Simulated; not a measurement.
## ScF3: distorted cells

All numbers below come from DFT PBEsol, scalar-relativistic, plane waves, PAW.

Settings: cutoff 420 eV, Γ-centred mesh 9×9×9 on the computed 4-atom cell, Gaussian smearing of 0.02 eV; no spin polarisation.

Reference cell:

```yaml
crystal:
  lattice:
    - [2.83342, 1.63587, 2.33926]
    - [-2.83342, 1.63587, 2.33926]
    - [0.00000, -3.27175, 2.33926]
  atoms:
    - { symbol: Sc, position: [0.00000, 0.00000, 0.00000] }
    - { symbol: F, position: [0.50000, 0.27500, 0.72500] }
    - { symbol: F, position: [0.72500, 0.50000, 0.27500] }
    - { symbol: F, position: [0.27500, 0.72500, 0.50000] }
```

Each variant moves atoms of this cell by the vectors given, if any (Å), and then applies a symmetric strain (tensor components, Cartesian axes). The reference cell isn't relaxed at this level. Energies are per atom at zero smearing, counted from the lowest variant. Pressure is positive in compression.

1. strain (xx yy zz yz xz xy, %) 1.48 1.95 2.26 -0.07 -0.50 0.25; moves: Sc1 (-0.005, -0.027, 0.018); F2 (0.006, 0.017, -0.010); F3 (-0.010, 0.009, 0.025); F4 (0.009, 0.001, -0.034)
2. strain (xx yy zz yz xz xy, %) -1.97 -2.38 -0.68 -0.40 0.69 -0.35; moves: Sc1 (-0.077, -0.133, 0.000); F2 (0.066, 0.053, -0.031); F3 (-0.002, -0.004, 0.000); F4 (0.013, 0.084, 0.031)
3. no strain; moves: Sc1 (0.375, 0.000, 0.000)
4. strain (xx yy zz yz xz xy, %) 2.81 2.81 8.82 0.00 0.00 0.00; moves: F2 (-0.087, 0.150, 0.000); F3 (-0.087, -0.150, 0.000); F4 (0.173, 0.000, 0.000)

```json
{"result": "A", "ΔE (meV/atom)": "24.6", "P (GPa)": "-17.97", "largest force (eV/Å)": "4.09", "gap on mesh (eV)": "1.72"}
{"result": "B", "ΔE (meV/atom)": "0.0", "P (GPa)": "-17.13", "largest force (eV/Å)": "4.97", "gap on mesh (eV)": "1.96"}
{"result": "C", "ΔE (meV/atom)": "202.6", "P (GPa)": "-19.33", "largest force (eV/Å)": "3.92", "gap on mesh (eV)": "1.74"}
{"result": "D", "ΔE (meV/atom)": "958.4", "P (GPa)": "-12.13", "largest force (eV/Å)": "6.28", "gap on mesh (eV)": "1.20"}
```

Q: Which variant gave which result?

A: A is 3, B is 2, C is 1, D is 4.

An odd mesh misses points on the zone edge, so a gap read on it can be too wide.

Timing: 4 timed runs behind this (PBEsol single point; inputs of 4 atoms) took 31 to 84 s of wall time each, on one thread (processor not recorded). Launch command: `dft run input.yaml --threads 1 --pin off --max-ram 1331MiB --backend cpu --events-out ev --progress --plain --runs-dir out`. The program was a development build.
